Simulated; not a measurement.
## TiTe2: the effect of functional

Crystal: TiTe2.

```
CELL_PARAMETERS angstrom
3.80201 0.00000 0.00000
-1.90101 3.29264 0.00000
0.00000 0.00000 6.54103
ATOMIC_POSITIONS crystal
Te 0.33333 0.66667 0.73720
Te 0.66667 0.33333 0.26280
Ti 0.00000 0.00000 0.00000
```

The cell isn't the ideal one: volume scaled by 1.02.

Alike in all runs:

| Property | Result |
| --- | --- |
| Program | unnamed code |
| Task | single point |
| Potentials or basis | all-electron LAPW, scalar-relativistic |
| Cutoff | 218 eV (chosen from the basis error) |
| Basis error allowed | 0.002 eV/atom |
| k mesh | 8 × 8 × 4 |
| Occupations | fermi-dirac, width 0.05 eV |
| Spin | no spin polarisation |

```csv
functional,pressure (GPa),largest force (eV/Å)
LDA,-5.2,0.46
PBEsol,?,?
r2SCAN,-0.4,0.39
```

Question: What does the run with functional PBEsol give?

Answer: Pressure -3.4 GPa; largest force 0.29 eV/Å.

Caveats: this functional lacks dispersion, which binds the layers, so the pressure and a relaxed spacing across them are unreliable (some runs).

Wall-clock times with 3 atoms in the input: LDA single point, 7.1 s on 2 threads of Arm Neoverse V2; r2SCAN single point, 8.9 s on 2 threads of Arm Neoverse V2; PBEsol single point, 11 s on 2 threads of Arm Neoverse V1. Each time covers all that its run computed. The hosts were shared with other jobs. The program was a development build.
